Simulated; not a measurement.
# GaSe: further runs on the relaxed cell

The task, for GaSe: repeat the electronic structure at other levels of theory.

Method: DFT PBE+D3(BJ), scalar-relativistic, plane waves, PAW, in the unnamed code.

4 further runs of the same task are left out: 4 set aside as unsound or not needed.

## 1. The structure to begin with

It takes space group R3m (No. 160, trigonal). Conventional cell: a = 3.772 Å, b = 3.772 Å, c = 23.806 Å, α = 90.00°, β = 90.00°, γ = 120.00°. Ga (site symmetry 3m) has 1 Ga at 2.44 Å and 3 Se at 2.47 Å as nearest neighbours. Ga (site symmetry 3m) has 1 Ga at 2.44 Å and 3 Se at 2.48 Å as nearest neighbours. Se (site symmetry 3m) is surrounded by 3 Ga at 2.47 Å. Se (site symmetry 3m) has 3 Ga at 2.48 Å as nearest neighbours.

As a file:

```cif
data_structure
_symmetry_space_group_name_H-M 'P 1'
_symmetry_Int_Tables_number 1
_cell_length_a 8.2289
_cell_length_b 8.2289
_cell_length_c 8.2289
_cell_angle_alpha 26.501
_cell_angle_beta 26.501
_cell_angle_gamma 26.501
_cell_volume 97.79
loop_
_atom_site_label
_atom_site_type_symbol
_atom_site_fract_x
_atom_site_fract_y
_atom_site_fract_z
_atom_site_occupancy
Ga1 Ga 0.94849 0.94849 0.94849 1
Ga2 Ga 0.05113 0.05113 0.05113 1
Se1 Se 0.23247 0.23247 0.23247 1
Se2 Se 0.43391 0.43391 0.43391 1
```

It goes back to an entry of the Materials Project, which need not be the stable form.

It is the result of an earlier relaxation at this level (volume 24.45 Å³/atom; gap on the mesh: 0.81 eV).

## 2. Level of theory: HSE06

input.yaml

```yaml
crystal:
  lattice:
    - [1.8861243011, 1.0889543729, 7.9354723802]
    - [-1.8861243011, 1.0889543729, 7.9354723802]
    - [0.0, -2.1779087459, 7.9354723802]
  atoms:
    - { symbol: Ga, position: [0.9484913704, 0.9484913704, 0.9484913704] }
    - { symbol: Ga, position: [0.0511317807, 0.0511317807, 0.0511317807] }
    - { symbol: Se, position: [0.2324701739, 0.2324701739, 0.2324701739] }
    - { symbol: Se, position: [0.4339066751, 0.4339066751, 0.4339066751] }
basis:
  ecutwfc: 420
kpoints:
  mp_grid: { grid: [6, 6, 6] }
  band_path:
    path:
      - [[0.0, 0.0, 0.0], [-0.5, -0.5, -0.5], [-0.5, -0.17922068, -0.82077932]]
      - [[-0.17922068, 0.17922068, -0.5], [0.0, 0.0, -0.5], [0.0, 0.0, 0.0], [0.0, 0.33961034, -0.33961034]]
      - [[-0.33961034, 0.0, -0.66038966], [-0.5, 0.0, -0.5], [0.0, 0.0, 0.0]]
    npoints: 4
hamiltonian:
  xc: hse06
scf:
  occupations: { method: gaussian, width: 0.02 }
output:
  forces: true
  stress: true
  eigenvalues: true
  populations: true
  dos: { projected: true, de: 0.02 }
  bader: false
  write_density: true
  write_potential: true
  elf: true
  volumetric_format: npy
```

Command:

```console
$ dft run input.yaml --threads 2 --pin off --max-ram 5120MiB --backend cpu --events-out ev --progress --plain --runs-dir out
```

Output:

```text
Warning: output.stress: scf.convergence.dr2_threshold = 1e-7 eV (the SCF's general default) is looser than the 4e-10 eV advised for a printed stress (1e-10 eV for each atom of the cell: 4). What an SCF threshold leaves in a stress goes as its square root, and in the free energy as the threshold itself, and one threshold admits the most on a small cell: of the crystals measured, under no hybrid functional and no lock of the moments, on runs that ended without the residual-converged pass, on stresses that held no estimate of that error, the worst erred by over 100 MPa in a component at 1e-7 eV an atom and by under 5 at 1e-10. Set scf.convergence.dr2_threshold to 4e-10 eV or tighter. The threshold is an SCF's pass mark: one that does not reach it within its budget of iterations ends unconverged, or closes short of it on a stop that the run arms, and scf.convergence.dr2_threshold's page says what that costs each kind of run
Warning: output.stress: scf.exx.energy_threshold = 1e-6 eV is looser than the 4e-8 eV advised for a stress under a hybrid functional (1e-8 eV for each atom of the cell: 4). Every SCF of the exchange loop can meet its threshold on dr2 while the loop round them stops early: no threshold on dr2 bounds what that leaves in the stress. Set scf.exx.energy_threshold to 4e-8 eV or tighter. The threshold is the loop's pass mark: a loop that does not reach it within its budget of cycles ends unconverged, and scf.exx.energy_threshold's page has the law
Warning: RAYON_NUM_THREADS=2 ignored (pool sized by the plan → 2); use --threads N
basis.fft_grid_basis auto: the FFT boxes are laid along the combinations [[1, -1, 0], [0, 1, 0], [0, -1, 1]] of the cell's own vectors, 3.772, 8.229 and 3.772 Å long. The dense box has 27×60×27 points. Along the cell's own vectors, as sized, it would have 60×60×60, 4.94 times as many. Of the 6 symmetry operations that the crystal satisfies within crystal.symmetry.tolerance (time reversal apart; of a slab, those that keep its plane) the dense box along the cell's own vectors carries 6, and the one as laid loses 4 of those. basis.fft_grid_basis: typed keeps the cell's own vectors: state it where this run's energies or levels are differenced outside the engine with another run's, or held beside a run that keeps those vectors. Those combinations have planes normal to reciprocal vector 3, as the cell's own vectors have. Each planar average written beside output.write_density, output.write_potential has a row for each plane of the box: 27. The volumetric files lie along those combinations, not along the cell's own vectors: a cube or XSF file states them, and fields.json those of NumPy files.
Engine: dft, aarch64-unknown-linux-gnu
Pseudopotentials: kind: paw
Pseudopotential: Ga, paw, valence charge 13, recommended cutoff 420 eV (normal), Ga.paw
Pseudopotential: Se, paw, valence charge 16, recommended cutoff 420 eV (normal), Se.paw
Functional definition: HSE06
  parameter a = 0.25
  parameter omega = 0.11/bohr
  exchange = pbe_x - a*pbe_x_sr(omega) + a*exact_x_sr(omega)
  correlation = pbe_c
Crystal: 4 atoms, lattice volume = 97.792 Å³
Basis set: ecut = 420 eV, 1929 PW (Γ), FFT grids on a1−a2, a2, −a2+a3, exchange–correlation on 54×120×54 points (8 copies of the dense FFT grid, shifted against one another)
Bands: 35, of which v1, the nominal top of the filled ones, is band 29 counted from 1 (28 counted from 0)
Symmetry: 6 space group operations
Space group: R3m (ITA 160), of the structure as read, at distance tolerance 4.6e-5 Å
k-points: 32 of 216 (time reversal used)
Non-local potential: Ga, projectors of the file, l = 0: 2, l = 1: 2, l = 2: 3, l = 3: 1
Non-local potential: Se, projectors of the file, l = 0: 2, l = 1: 2, l = 2: 3, l = 3: 1
PAW form: soft (Blöchl's): semilocal exchange-correlation on the pseudo side does not see the compensation charge
PAW frozen core: Ga, regenerated for the run's functional, and the local potential with it (the file was generated under x = pbe(κ = 0.804, μ = 0.2195149727645171), c = pbe(β = 0.06672455060314922))
PAW frozen core: Se, regenerated for the run's functional, and the local potential with it (the file was generated under x = pbe(κ = 0.804, μ = 0.2195149727645171), c = pbe(β = 0.06672455060314922))
PAW one-centre angular grid: Ga, 590 points (default); XC on 64 Gauss nodes
PAW one-centre angular grid: Se, 590 points (default); XC on 64 Gauss nodes
Initial density: superposition of atomic densities (neutral atoms: chi_scale 0, normalization atom), corrected by the library's trained network
Initial wavefunctions: pseudopotential atomic-orbital guess
Functional: x = pbe(κ = 0.804, μ = 0.2195149727645171), c = pbe(β = 0.06672455060314922), warm-up for x = pbe(κ = 0.804, μ = 0.2195149727645171) + 0.25 (exact − pbe) at short range (hse, ω = 0.20786987370883472 Å⁻¹), c = pbe(β = 0.06672455060314922); HSE06 as pw.x's `hse` composes it (authors' and Libxc's form: `xc: wpbeh`)
SCF iter   1: F=—  HF=-18506.500306 eV  |F-HF|=—  |Δ(HF+E_count)|=         —  Δρ=1.41e-3  dr2=1.75e-3  ethr=1.77e-3  ⟨swp⟩=6.7  Hψ=4327  notcnv=0
preconditioner: auto → none  [insulator: Δε(μ)=0.808 eV  Ē_g=14.607 eV  σ=0.020 eV  W_gap=1.00  n_scr=30 (ndim 8)  ℏωp=23.1 eV  f_vac=0.091  D(μ)=0.00/eV (n_scr^D=0)]
SCF iter   2: F=—  HF=-18506.500815 eV  |F-HF|=—  |Δ(HF+E_count)|=   5.10e-4  Δρ=6.77e-4  dr2=1.14e-3  ethr=3.02e-6  ⟨swp⟩=4.0  Hψ=3900  notcnv=0
SCF iter   3: F=—  HF=-18506.500794 eV  |F-HF|=—  |Δ(HF+E_count)|=   2.17e-5  Δρ=4.30e-4  dr2=5.36e-4  ethr=1.96e-6  ⟨swp⟩=3.1  Hψ=2462  notcnv=0
SCF iter   4: F=—  HF=-18506.500778 eV  |F-HF|=—  |Δ(HF+E_count)|=   1.62e-5  Δρ=2.20e-4  dr2=6.81e-5  ethr=9.24e-7  ⟨swp⟩=3.0  Hψ=2221  notcnv=0
iter 5 solved again at ethr=7.71e-9 eV; its pass at ethr=1.17e-7 eV (dr2=4.47e-6 eV) is discarded
SCF iter   5: F=-18506.500804 eV  HF=-18506.500801 eV  |F-HF|=2.29e-6  |Δ(HF+E_count)|=   2.37e-5  Δρ=7.88e-5  dr2=4.48e-6  ethr=7.71e-9  ⟨swp⟩=4.0  Hψ=4722  notcnv=0
SCF 1 stopped early in 5 iterations: F = -18506.500804 eV  dr2 = 4.48e-6
Initial density: handed on by an earlier stage of this run
Initial wavefunctions: those handed on with the density
Functional: x = pbe(κ = 0.804, μ = 0.2195149727645171) + 0.25 (exact − pbe) at short range (hse, ω = 0.20786987370883472 Å⁻¹), c = pbe(β = 0.06672455060314922); HSE06 as pw.x's `hse` composes it (authors' and Libxc's form: `xc: wpbeh`)
Exchange kernel: α = 0.2500, screened, ω = 0.2079 Å⁻¹, Wigner–Seitz truncation, v(0) = 1046.5856 eV·Å³, q-mesh 6×6×6, nearest image of the exchange supercell L = 22.63 Å, pair-density grid 24×54×24, without the augmentation charges, whose exchange is taken in its separable form by FFT convolution over the k-point mesh (the finest that the files' search goes to), smooth part of the exact exchange by density-matrix convolution
Frozen-core exchange: fock
SCF iter   1: F=—  HF=-18510.627911 eV  |F-HF|=—  |Δ(HF+E_count)|=         —  Δρ=1.21e-2  dr2=6.95e-2  ethr=7.73e-8  ⟨swp⟩=9.7  Hψ=6029  notcnv=0
preconditioner: auto → none  [insulator: Δε(μ)=1.600 eV  Ē_g=17.248 eV  σ=0.020 eV  W_gap=1.00  n_scr=30 (ndim 8)  ℏωp=23.1 eV  f_vac=0.087  D(μ)=0.00/eV (n_scr^D=0)]
SCF iter   2: F=—  HF=-18510.592021 eV  |F-HF|=—  |Δ(HF+E_count)|=   3.59e-2  Δρ=3.01e-3  dr2=2.15e-2  ethr=7.73e-8  ⟨swp⟩=5.0  Hψ=5131  notcnv=0
SCF iter   3: F=—  HF=-18510.590177 eV  |F-HF|=—  |Δ(HF+E_count)|=   1.84e-3  Δρ=2.11e-3  dr2=1.03e-2  ethr=7.73e-8  ⟨swp⟩=5.2  Hψ=4808  notcnv=0
SCF iter   4: F=—  HF=-18510.608243 eV  |F-HF|=—  |Δ(HF+E_count)|=   1.81e-2  Δρ=2.59e-3  dr2=2.79e-3  ethr=7.73e-8  ⟨swp⟩=5.0  Hψ=4621  notcnv=0
SCF iter   5: F=—  HF=-18510.607685 eV  |F-HF|=—  |Δ(HF+E_count)|=   5.59e-4  Δρ=1.31e-3  dr2=7.96e-4  ethr=7.73e-8  ⟨swp⟩=4.0  Hψ=3520  notcnv=0
SCF iter   6: F=—  HF=-18510.607453 eV  |F-HF|=—  |Δ(HF+E_count)|=   2.32e-4  Δρ=2.69e-4  dr2=8.17e-5  ethr=7.73e-8  ⟨swp⟩=4.0  Hψ=3450  notcnv=0
SCF iter   7: F=—  HF=-18510.607920 eV  |F-HF|=—  |Δ(HF+E_count)|=   4.67e-4  Δρ=1.97e-4  dr2=1.31e-4  ethr=4.44e-8  ⟨swp⟩=5.1  Hψ=3158  notcnv=0
SCF iter   8: F=-18510.607888 eV  HF=-18510.607889 eV  |F-HF|=1.37e-6  |Δ(HF+E_count)|=   3.12e-5  Δρ=2.42e-5  dr2=3.23e-6  ethr=4.44e-8  ⟨swp⟩=4.0  Hψ=2683  notcnv=0
SCF 2 stopped early in 8 iterations: F = -18510.607888 eV  dr2 = 3.23e-6
  Residual-converged pass: ⟨swp⟩=4.0  Hψ=3334  notcnv=0  max |occ|·‖R‖ = 6.5e-6 eV (tolerance 6.7e-6 eV)  dr2=3.14e-6  dr2_onsite=2.03e-7  max |Δocc| = 0.0e0
hybrid outer 1: dexx = +2.153e-2 eV, tail = 1.44e-4 eV
Exchange kernel: α = 0.2500, screened, ω = 0.2079 Å⁻¹, Wigner–Seitz truncation, v(0) = 1046.5856 eV·Å³, q-mesh 6×6×6, nearest image of the exchange supercell L = 22.63 Å, pair-density grid 24×54×24, without the augmentation charges, whose exchange is taken in its separable form by FFT convolution over the k-point mesh (the finest that the files' search goes to), smooth part of the exact exchange by density-matrix convolution
Frozen-core exchange: fock
SCF iter   1: F=—  HF=-18510.607908 eV  |F-HF|=—  |Δ(HF+E_count)|=         —  Δρ=7.51e-5  dr2=1.18e-5  ethr=1.24e-6  ⟨swp⟩=4.4  Hψ=2457  notcnv=0
preconditioner: auto → none  [insulator: Δε(μ)=1.676 eV  Ē_g=17.096 eV  σ=0.020 eV  W_gap=1.00  n_scr=30 (ndim 8)  ℏωp=23.1 eV  f_vac=0.088  D(μ)=0.00/eV (n_scr^D=0)]
SCF iter   2: F=—  HF=-18510.607908 eV  |F-HF|=—  |Δ(HF+E_count)|=   8.50e-8  Δρ=3.04e-5  dr2=8.12e-7  ethr=1.83e-8  ⟨swp⟩=4.0  Hψ=3214  notcnv=0
SCF iter   3: F=—  HF=-18510.607910 eV  |F-HF|=—  |Δ(HF+E_count)|=   1.59e-6  Δρ=1.46e-5  dr2=1.65e-7  ethr=9.82e-10  ⟨swp⟩=4.1  Hψ=3440  notcnv=0
SCF iter   4: F=—  HF=-18510.607910 eV  |F-HF|=—  |Δ(HF+E_count)|=   5.69e-8  Δρ=1.91e-6  dr2=1.02e-8  ethr=2.31e-10  ⟨swp⟩=3.0  Hψ=2659  notcnv=0
SCF iter   5: F=—  HF=-18510.607910 eV  |F-HF|=—  |Δ(HF+E_count)|=   2.55e-8  Δρ=1.63e-6  dr2=3.30e-9  ethr=1.19e-11  ⟨swp⟩=4.2  Hψ=3302  notcnv=0  defer=2
SCF iter   6: F=-18510.607910 eV  HF=-18510.607910 eV  |F-HF|=3.75e-10  |Δ(HF+E_count)|=   2.39e-9  Δρ=5.43e-7  dr2=3.88e-10  ethr=5.16e-12  ⟨swp⟩=4.0  Hψ=2815  notcnv=0
SCF 3 converged in 6 iterations: F = -18510.607910 eV  dr2 = 3.88e-10
  Residual-converged pass: ⟨swp⟩=3.0  Hψ=2164  notcnv=0  max |occ|·‖R‖ = 6.1e-7 eV (tolerance 6.3e-7 eV)  dr2=3.84e-10  dr2_onsite=5.30e-10  max |Δocc| = 0.0e0
hybrid outer 2: dexx = +1.974e-6 eV, tail = 7.08e-8 eV, Δε = 3.05e-3 eV (about 1.07e-4 eV left of the loop's levels), ΔF = 2.81e-3 eV/Å (tail 1.08e-3)
Exchange kernel: α = 0.2500, screened, ω = 0.2079 Å⁻¹, Wigner–Seitz truncation, v(0) = 1046.5856 eV·Å³, q-mesh 6×6×6, nearest image of the exchange supercell L = 22.63 Å, pair-density grid 24×54×24, without the augmentation charges, whose exchange is taken in its separable form by FFT convolution over the k-point mesh (the finest that the files' search goes to), smooth part of the exact exchange by density-matrix convolution
Frozen-core exchange: fock
SCF iter   1: F=—  HF=-18510.607910 eV  |F-HF|=—  |Δ(HF+E_count)|=         —  Δρ=2.22e-6  dr2=4.03e-9  ethr=6.11e-10  ⟨swp⟩=6.8  Hψ=2618  notcnv=0
preconditioner: auto → none  [insulator: Δε(μ)=1.677 eV  Ē_g=17.096 eV  σ=0.020 eV  W_gap=1.00  n_scr=30 (ndim 8)  ℏωp=23.1 eV  f_vac=0.088  D(μ)=0.00/eV (n_scr^D=0)]
SCF iter   2: F=-18510.607910 eV  HF=-18510.607910 eV  |F-HF|=1.20e-10  |Δ(HF+E_count)|=  3.46e-10  Δρ=6.48e-7  dr2=4.32e-10  ethr=4.94e-12  ⟨swp⟩=4.0  Hψ=3586  notcnv=0
SCF 4 converged in 2 iterations: F = -18510.607910 eV  dr2 = 4.32e-10
  Residual-converged pass: ⟨swp⟩=2.0  Hψ=1543  notcnv=0  max |occ|·‖R‖ = 9.9e-7 eV (tolerance 1.0e-6 eV)  dr2=4.32e-10  dr2_onsite=3.51e-10  max |Δocc| = 0.0e0
hybrid outer 3: dexx = +9.595e-10 eV, tail = 1.58e-9 eV, Δε = 8.28e-5 eV (about 2.17e-5 eV left of the loop's levels), ΔF = 3.09e-4 eV/Å (tail 3.12e-4)
NSCF: frozen V_eff on 31 k-points
hybrid SCF converged: 3 outer / 16 inner (+5 warm-up), last move |dexx| = 9.60e-10 eV, tail = 1.58e-9 eV
Stability not checked: this state was not tested for a lower state beside it, because the functional holds exact exchange (a hybrid, or Hartree-Fock), whose exchange loop this test does not read (fock_operator; see scf.lower_state_search)
Free energy (F): -18510.607910 eV
Frozen-core exchange: fock
Harris-Foulkes:  -18510.607910 eV  (|F-HF|=1.20e-10)
Internal energy: -18510.607910 eV  (E = F + TS)
E sigma→0 (E₀):  -18510.607910 eV
Fermi energy:    7.862890 eV
--- Per-component energies (eV) ---
  E_band       = -1092.085905
  E_kinetic    = 464.498580
  E_local      = -9355.832644  (includes V_loc(G=0)·N_el)
  E_nonlocal   = -340.451023
  E_hartree    = 4504.840306
  E_xc         = -277.885906
  E_vxc        = -249.466048  (∫ρ·V_xc dr)
  E_exx        = -232.651702  (= α·E_x^exact, valence–valence)
  E_paw        = -7639.343466  (= ΣΔE_a)
  E_vpaw       = -155.209599  (= ΣTr[D̂ρ^β])
  E_aug_tail   = -0.001407  (compensation charges beyond the density's cutoff)
  E_ewald      = -5631.863181
  E_core_change = -1.917467  (= ΣΔE_core)
  E_smearing   = -0.000000  (= −TS)
  E_closure    = -0.000000  (closes the sum)
  Σ components = -18510.607910   (vs F -18510.607910, Δ=3.64e-12)
--- Forces (eV/Å), atoms counted from 1 ---
  atom   1  Ga    -0.00000000     0.00000000    -0.22540541
  atom   2  Ga     0.00000000    -0.00000000     0.23091307
  atom   3  Se     0.00000000    -0.00000000     0.30463129
  atom   4  Se    -0.00000000     0.00000000    -0.31013243
  max |Σ_I F_I| component: 6.52e-6 eV/Å
--- Stress (GPa, compression-positive) ---
        0.043893       0.000000       0.000000
        0.000000       0.043893      -0.000000
        0.000000      -0.000000       0.589767
  P = ⅓ Tr σ = 0.2259 GPa (2.259 kbar)
--- Band table (eV; the first three rows and the last of 32) ---
  k-point 0: bands = ["-44.5435", "-44.5435", "-44.5427", "-44.5427", "-44.5042", "-44.5042", "-44.5036", "-44.5036", "-44.4890", "-44.4881", "-10.8481", "-10.7427", "-10.7427", "-10.6867", "-10.6867", "-10.6790", "-10.6790", "-10.5236", "-10.5236", "-10.4668", "-8.6164", "-8.1492", "-0.8117", "3.1436", "5.2430", "5.5110", "5.5110", "5.5138", "5.5138", "9.7037", "10.0339", "11.8430", "11.8430", "13.2231", "13.2231"]
  k-point 1: bands = ["-44.5434", "-44.5433", "-44.5427", "-44.5425", "-44.5042", "-44.5042", "-44.5037", "-44.5037", "-44.4889", "-44.4881", "-10.8459", "-10.7763", "-10.7393", "-10.7150", "-10.6829", "-10.6769", "-10.6737", "-10.5428", "-10.5254", "-10.4445", "-8.3098", "-7.8775", "-0.5916", "2.5275", "3.5878", "4.6178", "5.0496", "5.1348", "5.7090", "10.2597", "10.4026", "11.8535", "12.2935", "12.6545", "14.0420"]
  k-point 2: bands = ["-44.5434", "-44.5430", "-44.5426", "-44.5422", "-44.5043", "-44.5042", "-44.5038", "-44.5037", "-44.4888", "-44.4879", "-10.8576", "-10.8160", "-10.7672", "-10.7360", "-10.6908", "-10.6592", "-10.6571", "-10.5612", "-10.5291", "-10.4172", "-7.5716", "-7.2476", "-0.6320", "0.8070", "2.1444", "4.3838", "4.3961", "4.4518", "5.3739", "9.0849", "9.8454", "11.7158", "12.1172", "12.6302", "14.7999"]
  k-point 31: bands = ["-44.5435", "-44.5435", "-44.5427", "-44.5427", "-44.5042", "-44.5042", "-44.5037", "-44.5037", "-44.4890", "-44.4881", "-10.8482", "-10.7428", "-10.7428", "-10.6866", "-10.6866", "-10.6791", "-10.6791", "-10.5235", "-10.5235", "-10.4673", "-8.4317", "-8.3618", "-0.3107", "1.7819", "5.3801", "5.3801", "5.6540", "5.6540", "7.0246", "8.7012", "9.9763", "11.7625", "11.7625", "13.3417", "13.3417"]
--- Löwdin populations: 4 sites ---
  site symbol       q [e]
     0     Ga     12.8739
     1     Ga     12.8744
     2     Se     16.0631
     3     Se     16.0677
  spilling = 0.002085 (of n_electrons = 58.000000)
```

It took 20 min on 2 threads of Arm Neoverse V2, shared host; peak memory 4.2 GiB.

By site:

```
atom  Löwdin electrons
 Ga1             12.87
 Ga2             12.87
 Se3             16.06
 Se4             16.07
```

bands.tsv at the labelled points (eV, zero at the valence-band top; the bands nearest the gap):

```
point  band 26  band 27  band 28  band 29  band 30  band 31  band 32  band 33
    Γ    -1.51    -1.51    -1.51    -1.51     2.68     3.01     4.82     4.82
    T    -1.65    -1.37    -1.37     0.00     1.68     2.95     4.74     4.74
   H2    -4.71    -3.26    -2.80    -2.42     2.23     3.42     4.58     5.75
   H0    -4.71    -3.26    -2.80    -2.42     2.23     3.42     4.58     5.75
    L    -2.90    -2.90    -2.88    -2.22     1.78     2.57     4.53     4.63
    Γ    -1.51    -1.51    -1.51    -1.51     2.68     3.01     4.82     4.82
   S0    -4.73    -3.30    -2.79    -2.38     2.27     3.32     4.67     5.65
   S2    -4.73    -3.30    -2.79    -2.38     2.27     3.32     4.67     5.65
    F    -3.20    -3.13    -2.62    -2.11     1.76     2.53     4.18     4.33
    Γ    -1.51    -1.51    -1.51    -1.51     2.68     3.01     4.82     4.82
```

Highest filled and lowest empty level along the path:

```
distance (1/Å)  highest filled (eV)  lowest empty (eV)
          0.00                -1.51               2.68
          0.40                 0.00               1.68
          1.46                -2.42               2.23
          1.91                -2.14               2.13
          2.79                -1.36               3.25
          3.88                -1.86               2.77
          4.43                -2.22               2.43
          5.20                -1.08               2.53
```

States per cell in windows of 1 eV, from dos.tsv and pdos.tsv (zero at the valence-band top):

| from | to | total | Ga 4s | Ga 4p | Se 4p |
| --- | --- | --- | --- | --- | --- |
| -8 | -7 | 1.72 | 0.84 | 0.23 | 0.49 |
| -7 | -6 | 1.18 | 0.37 | 0.15 | 0.61 |
| -6 | -5 | 0.54 | 0.15 | 0.04 | 0.30 |
| -5 | -4 | 2.00 | 0.12 | 0.57 | 1.23 |
| -4 | -3 | 2.81 | 0.07 | 0.65 | 2.03 |
| -3 | -2 | 3.54 | 0.09 | 0.74 | 2.63 |
| -2 | -1 | 1.57 | 0.08 | 0.39 | 1.04 |
| -1 | 0 | 0.28 | 0.02 | 0.06 | 0.19 |
| 0 | 1 | 0.00 | 0.00 | 0.00 | 0.00 |
| 1 | 2 | 0.02 | 0.01 | 0.01 | 0.01 |
| 2 | 3 | 2.06 | 0.39 | 0.79 | 0.61 |
| 3 | 4 | 1.92 | 0.66 | 0.46 | 0.60 |
| 4 | 5 | 2.22 | 0.13 | 1.22 | 0.38 |
| 5 | 6 | 3.56 | 0.20 | 1.93 | 0.65 |

The solved bands begin to run out at 6.2 eV, so nothing above is shown.

A further 44 or so states lie below the table's range.

Axes a, b and c in the maps are those of this run's conventional cell (a, b, c = 3.772, 3.772, 23.806 Å).

Density in a lattice plane of the grid's cell (edges 3.77 and 23.81 Å, at 0.333 of the third edge), which holds Ga and Se.

Ten even steps from '0' (0.01 e/Å³) to '9' (11.78 e/Å³):
```
000000
000000
000000
000000
000181
000000
000000
000000
000191
000000
000000
000080
000000
000050
000000
000000
000000
000000
000000
000000
```
Columns run along the first of these edges and rows up along the second, over one cell in 6 and 20 even steps from the bottom left corner. Atoms in the plane (fractional): Ga at (0.67, 0.28), Ga at (0.67, 0.38), Se at (0.67, 0.57), Se at (0.67, 0.77).

ELF in the same plane.

Ten even steps from ' ' (0.01) to '@' (0.88):
```
------..  ..
##%%##..  ..
..==..      
++  ++@@@@@@
##::##%%==%%
::::::::--::
--==--      
++::++%%##%%
**  **@@++@@
      ::++::
**##**::  ::
++**++::  ::
--  --======
::..::::  ::
######::::::
++##++    ..
..::..      
##%%##..  ..
------..  ..
--++--      
```
Columns run along the first of these edges and rows up along the second, over one cell in 6 and 20 even steps from the bottom left corner. Atoms in the plane (fractional): Ga at (0.67, 0.28), Ga at (0.67, 0.38), Se at (0.67, 0.57), Se at (0.67, 0.77).

Both are smooth fields of the valence electrons: close to the nuclei they are not physical.

Outside the cores ELF peaks at 0.89 beside Se, off the lines to its neighbours, 1.0 Å from Se; 0.82 on the Se–Ga line, 1.0 Å from Se; 0.78 between the atoms, 1.3 Å from Ga.

## 3. Summary of results

| quantity | value |
| --- | --- |
| gap (HSE06) | 1.68 eV, direct on the path |

The table of the series holds what the runs give; no fit is made.
